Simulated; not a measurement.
## Clamped-ion strain scan in InGaP$_{2}$

Method: DFT r2SCAN, scalar-relativistic, plane waves, PAW. The runs took a 500 eV cutoff, a Γ-centred 12×12×12 mesh and Gaussian smearing (0.05 eV). No spin polarisation. Energies are free energies at this smearing, counted from the undisturbed cell; pressure is positive in compression.

Zero of the scan (as given, not relaxed at this level; it stands at -1.9 GPa, and it needn't be the usual structure):

```yaml
crystal:
  lattice:
    - [2.02737, 1.17050, 6.63434]
    - [-2.02737, 1.17050, 6.63434]
    - [0.00000, -2.34101, 6.63434]
  atoms:
    - { symbol: In, position: [0.50025, 0.50025, 0.50025] }
    - { symbol: Ga, position: [0.00022, 0.00022, 0.00022] }
    - { symbol: P, position: [0.11958, 0.11958, 0.11958] }
    - { symbol: P, position: [0.62996, 0.62996, 0.62996] }
```

The cell is strained by ε times the Voigt pattern (1, 1, 0, 0, 0, 0) (xx, yy, zz, yz, xz, xy; engineering shear) with fractional coordinates fixed.

| ε | ΔE (meV/atom) | stress summed along the pattern (GPa, tension positive) | pressure (GPa) | gap on the mesh (eV) |
| --- | --- | --- | --- | --- |
| -0.1500 | ? | ? | 48.6 | 0.04 |
| -0.1125 | 432.4 | -76.35 | 28.0 | 0.70 |
| -0.0750 | 151.0 | -38.63 | 13.9 | 1.22 |
| -0.0375 | 21.1 | -13.03 | 4.4 | 1.38 |
| 0.0000 | 0.0 | 3.91 | -1.9 | 0.95 |
| 0.0375 | 54.9 | ? | -5.9 | ? |
| 0.0750 | 161.1 | 21.07 | -8.3 | 0.27 |
| 0.1125 | 300.0 | 24.47 | ? | ? |
| 0.1312 | 377.2 | 25.37 | -9.9 | 0.10 |
| 0.1500 | 458.2 | 25.85 | -10.1 | 0.06 |

Q: Give the withheld values.

A: ΔE (meV/atom) at ε = -0.1500: 921.3; stress summed along the pattern (GPa, tension positive) at ε = -0.1500: -130.94; stress summed along the pattern (GPa, tension positive) at ε = 0.0375: 14.66; gap on the mesh (eV) at ε = 0.0375: 0.54; pressure (GPa) at ε = 0.1125: -9.6; gap on the mesh (eV) at ε = 0.1125: 0.15.

Time and hardware: 10 of the runs behind this (r2SCAN single point; inputs of 4 atoms) took 58 s to 1.8 min of wall time each (median 77 s), on one thread of Arm Neoverse V2 or Intel Xeon at 2.7 GHz. Launch command: `dft run input.yaml --threads 1 --pin off --max-ram 2560MiB --backend cpu --events-out ev --progress --plain --runs-dir out`. The hosts were shared with other jobs. The program was a development build.
